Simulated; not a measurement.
The geometry is COD entry 1522607, unchecked; take it as a test cell.

An input for ZnPt$_{3}$ and the output that it gave: DFT, PBE, all-electron PAW with datasets made for the crystal, scalar-relativistic.

Command: `dft run input.yaml --threads 1 --pin off --max-ram 3072MiB --backend cpu --events-out ev --progress --plain --runs-dir out` The run took about 22 s on 1 thread of a shared machine.

```yaml
crystal:
  lattice:
    - [3.893, 0.0, 0.0]
    - [0.0, 3.893, 0.0]
    - [0.0, 0.0, 3.893]
  atoms:
    - { symbol: Zn, position: [0.0, 0.0, 0.0] }
    - { symbol: Pt, position: [0.0, 0.5, 0.5] }
    - { symbol: Pt, position: [0.5, 0.0, 0.5] }
    - { symbol: Pt, position: [0.5, 0.5, 0.0] }
kpoints:
  mp_grid: { grid: [9, 9, 9] }
  band_path:
    path:
      - [0.0, 0.0, 0.0]
      - [0.0, 0.5, 0.0]
      - [0.5, 0.5, 0.0]
      - [0.0, 0.0, 0.0]
      - [0.5, 0.5, 0.5]
      - [0.0, 0.5, 0.0]
      - [0.5, 0.5, 0.5]
      - [0.5, 0.5, 0.0]
    npoints: 8
scf:
  occupations: { method: fermi_dirac, width: 0.03 }
hamiltonian:
  xc: pbe
  pseudopotentials: { kind: all_electron, datasets: crystal }
output:
  forces: true
  stress: true
  eigenvalues: true
  efg: { contact_densities: true }
```

Output:

```
hamiltonian.pseudopotentials.datasets: crystal makes datasets for this crystal and solves the spheres of its atoms anew in each pass: cutoff 260.0 eV, the density's 1040.0 eV; for an error of 0.50 meV an atom under PBE, 2.0 meV for the cell; an energy difference from a run of another recipe may be off by several times the error for the cell, under r2SCAN by more, where some 0.1 meV an atom stays at smaller errors; Zn in spheres of 1.376 Å, 12 of its electrons in bands; Pt in spheres of 1.376 Å, 10 of its electrons in bands, 8 on its site; only band paths and densities of states list, in semicore columns, the levels of the semicore shells that are solved separately: 5s of Pt, 5p of Pt
Pt: output.efg is read without spin–orbit coupling, which moves field gradients at and beside such atoms by some per cent and up to a factor of two; PAW files take it under magnetization.noncollinear and magnetization.spin_orbit
Engine: dft
Pseudopotentials: kind: all_electron
Pseudopotential: Zn, paw, valence charge 12, recommended cutoff 260 eV (normal), Koelling and Harmon's equation, gaussian nucleus
Pseudopotential: Pt, paw, valence charge 18, recommended cutoff 260 eV (normal), Koelling and Harmon's equation, gaussian nucleus
Functional definition: PBE
  parameter kappa = 0.804
  parameter beta = 0.06672455060314922
  exchange = pbe_x(kappa = kappa, mu = beta*pi^2/3)
  correlation = pbe_c(beta = beta)
Crystal: 4 atoms, lattice volume = 59.000 Å³
Basis set: ecut = 260 eV, 587 PW (Γ), exchange–correlation on 48×48×48 points (8 copies of the dense FFT grid, shifted against one another)
Bands: 26, of which v1, the nominal top of the filled ones, is band 21 counted from 1 (20 counted from 0)
Symmetry: 48 space group operations
Space group: Pm-3m (ITA 221), of the structure as read, at distance tolerance 3.9e-5 Å
k-points: 35 of 729
Non-local potential: Zn, projectors of the file, l = 0: 1, l = 1: 1, l = 2: 2
Non-local potential: Pt, projectors of the file, l = 0: 1, l = 1: 1, l = 2: 2
PAW form: soft (Blöchl's): semilocal exchange-correlation on the pseudo side does not see the compensation charge
PAW one-centre angular grid: Zn, 590 points (default); XC on its mesh's 1925 points in the sphere
PAW one-centre angular grid: Pt, 590 points (default); XC on its mesh's 1817 points in the sphere
Initial density: superposition of atomic densities (neutral atoms: chi_scale 0, normalization atom)
Initial wavefunctions: pseudopotential atomic-orbital guess
Functional: x = pbe(κ = 0.804, μ = 0.2195149727645171), c = pbe(β = 0.06672455060314922)
iter 1 solved again at ethr=1.31e-2 eV; its pass at ethr=1.00e-1 eV (dr2=5.50e0 eV) is discarded
SCF iter   1: F=—  HF=-1551747.473441 eV  |F-HF|=—  |Δ(HF+E_count)|=         —  Δρ=9.99e-2  dr2=5.65e0  ethr=1.31e-2  ⟨swp⟩=2.1  Hψ=4637  notcnv=0
preconditioner: auto → Kerker (q_TF=auto, 2.578 Å⁻¹)  [metal: Δε(μ)=0.038 eV  Ē_g=7.961 eV  σ=0.030 eV  W_gap=0.31  n_scr=18 (ndim 8)  ℏωp=31.3 eV  f_vac=0.000  D(μ)=2.22/eV (n_scr^D=18)]
SCF iter   2: F=—  HF=-1551746.728315 eV  |F-HF|=—  |Δ(HF+E_count)|=   7.45e-1  Δρ=5.60e-2  dr2=1.83e0  ethr=1.31e-2  ⟨swp⟩=2.0  Hψ=1821  notcnv=0
SCF iter   3: F=—  HF=-1551746.162020 eV  |F-HF|=—  |Δ(HF+E_count)|=   5.66e-1  Δρ=1.72e-2  dr2=2.22e-1  ethr=4.35e-3  ⟨swp⟩=3.1  Hψ=2308  notcnv=0
SCF iter   4: F=—  HF=-1551746.255983 eV  |F-HF|=—  |Δ(HF+E_count)|=   9.40e-2  Δρ=8.38e-3  dr2=3.89e-2  ethr=5.28e-4  ⟨swp⟩=3.5  Hψ=2543  notcnv=0
SCF iter   5: F=—  HF=-1551746.238465 eV  |F-HF|=—  |Δ(HF+E_count)|=   1.75e-2  Δρ=3.08e-3  dr2=1.16e-2  ethr=9.26e-5  ⟨swp⟩=3.0  Hψ=2183  notcnv=0
SCF iter   6: F=—  HF=-1551746.238535 eV  |F-HF|=—  |Δ(HF+E_count)|=   7.01e-5  Δρ=1.09e-3  dr2=1.51e-3  ethr=2.76e-5  ⟨swp⟩=3.0  Hψ=1907  notcnv=0
SCF iter   7: F=—  HF=-1551746.238473 eV  |F-HF|=—  |Δ(HF+E_count)|=   6.20e-5  Δρ=5.37e-4  dr2=2.73e-4  ethr=3.60e-6  ⟨swp⟩=2.2  Hψ=1945  notcnv=0
iter 8 solved again at ethr=4.48e-8 eV; its pass at ethr=6.50e-7 eV (dr2=1.88e-5 eV) is discarded
SCF iter   8: F=—  HF=-1551746.238500 eV  |F-HF|=—  |Δ(HF+E_count)|=   2.70e-5  Δρ=2.02e-4  dr2=1.93e-5  ethr=4.48e-8  ⟨swp⟩=2.0  Hψ=3780  notcnv=0
SCF iter   9: F=—  HF=-1551746.238471 eV  |F-HF|=—  |Δ(HF+E_count)|=   2.84e-5  Δρ=4.82e-5  dr2=1.10e-6  ethr=4.48e-8  ⟨swp⟩=3.0  Hψ=2000  notcnv=0
SCF iter  10: F=—  HF=-1551746.238471 eV  |F-HF|=—  |Δ(HF+E_count)|=   3.58e-7  Δρ=8.70e-6  dr2=5.52e-8  ethr=2.62e-9  ⟨swp⟩=3.0  Hψ=1907  notcnv=0
SCF iter  11: F=—  HF=-1551746.238480 eV  |F-HF|=—  |Δ(HF+E_count)|=   8.42e-6  Δρ=6.00e-6  dr2=8.33e-9  ethr=1.31e-10  ⟨swp⟩=3.0  Hψ=2309  notcnv=0
SCF iter  12: F=—  HF=-1551746.238480 eV  |F-HF|=—  |Δ(HF+E_count)|=   3.54e-8  Δρ=6.16e-6  dr2=3.00e-8  ethr=1.98e-11  ⟨swp⟩=3.0  Hψ=2244  notcnv=0
SCF iter  13: F=-1551746.238480 eV  HF=-1551746.238480 eV  |F-HF|=9.31e-10  |Δ(HF+E_count)|=   1.89e-8  Δρ=5.31e-7  dr2=1.56e-10  ethr=1.98e-11  ⟨swp⟩=3.3  Hψ=2334  notcnv=0
SCF 1 converged in 13 iterations: F = -1551746.238477 eV  dr2 = 1.56e-10
  Residual-converged pass: ⟨swp⟩=1.9  Hψ=1019  notcnv=0  max |occ|·‖R‖ = 6.7e-6 eV (tolerance 6.7e-6 eV)  dr2=1.57e-10  dr2_onsite=4.50e-10  max |Δocc| = 3.9e-11
  greatest PAW one-centre occupation: 0.985 electrons in one spin orbital (limit 2), on the Zn atom at site 0 (counted from 0), in its partial waves of l = 2
NSCF: frozen V_eff on 57 k-points
SCF converged after 13 iterations
Free energy (F): -1551746.238477 eV
Harris-Foulkes:  -1551746.238477 eV  (|F-HF|=9.31e-10)
Internal energy: -1551746.225151 eV  (E = F + TS)
E sigma→0 (E₀):  -1551746.231814 eV
Entropy (-TS):   -0.013326 eV (-3.331 meV/atom)
Past the cutoff: the bands carry plane waves up to 1.75 times it, of which those up to 1.5 times it add -0.000440 eV an atom, each by itself; the spheres take 0.000388 eV an atom off the energy for waves past 1.75 times it
By the cutoff:   a pressure is off by up to 0.010 GPa (1.2 times the spheres' own share and the shells' term, over an atom's volume, and 0.004 GPa: a bound that held against runs at twice the plane waves)
Past the cutoffs: a stress includes 0.0040 GPa for waves and charges beyond them, in addition to the slope of what the spheres take
In the spheres:  the bands' charges fall short by 3.3e-6 e at most (sound up to 1e-3), those of shells solved beside the bands by 4.4e-7 e (sound up to 5e-4)
Fermi energy:    25.486256 eV
--- Per-component energies (eV) ---
  The terms above E_closure are by the made datasets' own strengths, without shells solved beside the bands.
--- Forces (eV/Å), atoms counted from 1 ---
  atom   1  Zn     0.00000000     0.00000000     0.00000000
  atom   2  Pt     0.00000000    -0.00000000     0.00000000
  atom   3  Pt    -0.00000000    -0.00000000     0.00000000
  atom   4  Pt     0.00000000     0.00000000    -0.00000000
  max |Σ_I F_I| component: 1.46e-29 eV/Å
--- Stress (GPa, compression-positive) ---
        6.180921       0.000000       0.000000
        0.000000       6.180921       0.000000
        0.000000       0.000000       6.180921
  P = ⅓ Tr σ = 6.1809 GPa (61.809 kbar)
  It holds what live shells' own plane waves past their cutoff add
--- PAW observables at the nuclei: V_zz in 10²¹ V/m², potentials from the cell's mean, atoms counted from 1 ---
  atom   1  Zn V_zz =    +0.000000   η = 0.0000   by run symmetry: forbidden
            electrostatic potential = -3958.928282 V   contact ρ = 166674.596529 e/Å³
  atom   2  Pt V_zz =    -9.891903   η = 0.0000   by run symmetry: allowed
            electrostatic potential = -16126.050618 V   contact ρ = 12077566.648008 e/Å³
  atom   3  Pt V_zz =    -9.891903   η = -0.0000   by run symmetry: allowed
            electrostatic potential = -16126.050618 V   contact ρ = 12077566.648111 e/Å³
  atom   4  Pt V_zz =    -9.891903   η = 0.0000   by run symmetry: allowed
            electrostatic potential = -16126.050618 V   contact ρ = 12077566.648013 e/Å³
--- Band table (eV; the first three rows and the last of 35) ---
  k-point 0: bands = ["15.3640", "18.0840", "18.0840", "18.3252", "18.3252", "18.3252", "18.4056", "20.2988", "20.2988", "20.2988", "20.9659", "20.9659", "23.6852", "23.6852", "23.6852", "24.8060", "24.8060", "25.7864", "26.2705", "26.2705", "26.2705", "26.6906", "26.6906"]
  k-point 1: bands = ["15.5224", "18.1257", "18.1399", "18.3528", "18.3694", "18.3694", "18.5108", "20.2904", "20.3527", "20.3527", "20.8896", "21.0402", "23.4805", "23.4805", "23.6335", "24.6222", "24.8002", "25.5178", "25.5178", "25.6410", "26.0041", "26.2709", "27.6248"]
  k-point 2: bands = ["15.9855", "18.2281", "18.2801", "18.4257", "18.4888", "18.4888", "18.8076", "20.2671", "20.5046", "20.5046", "20.6401", "21.2725", "23.0119", "23.0119", "23.5033", "24.0714", "24.7203", "24.7203", "24.7327", "24.7567", "25.2505", "26.2720", "28.9107"]
  k-point 34: bands = ["18.0057", "18.0473", "18.0473", "18.2355", "18.8672", "18.8672", "19.8741", "19.9991", "19.9991", "21.7547", "21.7547", "21.8748", "22.9651", "23.3701", "23.3701", "23.8799", "23.8799", "24.2335", "24.5750", "24.5750", "25.3723", "25.8162", "26.1051"]
```
